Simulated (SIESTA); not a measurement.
## WN2: equation of state with PBEsol

The system is WN2.

```
CELL_PARAMETERS angstrom
1.44500 0.83427 5.46667
-1.44500 0.83427 5.46667
0.00000 -1.66854 5.46667
ATOMIC_POSITIONS crystal
W 0.00000 0.00000 0.00000
N 0.82300 0.82300 0.82300
N 0.17700 0.17700 0.17700
```

```json
{"Program": "SIESTA 5.4.2", "Task": "equation of state", "Functional": "PBEsol", "Potentials or basis": "PseudoDojo 0.4 standard (PBEsol files)", "Basis": "DZP (energy shift 0.003 Ry; two zetas on semicore shells)", "Grid cutoff": "800 Ry", "Energy shift": "0.003 Ry", "k mesh": "11 × 11 × 11", "Occupations": "fermi-dirac, width 0.05 eV", "Spin": "no spin polarisation"}
```

```yaml
Equilibrium_volume: "11.30 Å³/atom (rough: see the caveat)"
Bulk_modulus_at_fixed_shape_and_positions: 200 GPa (rough)
```

Energy against volume, from the lowest point:
```csv
volume (Å³/atom),energy (meV/atom)
12.390,0.00
12.653,27.65
12.917,59.51
13.180,95.17
13.444,134.26
13.708,176.33
13.971,221.07
```

All runs of the series together: 26 min on 1 thread of Arm Neoverse V1, on a shared host.

Caveat: the minimum lies near or beyond the end of the volumes run; short orbitals over semicore shells can move pressures by several GPa; the cell was scaled at fixed shape and fractional positions, which overstates the stiffness of a crystal with free parameters, most of all of layers and chains; the basis of atomic orbitals isn't converged, which shifts pressures, moduli and gaps. The run has no spin-orbit coupling, so splittings on W are missing.
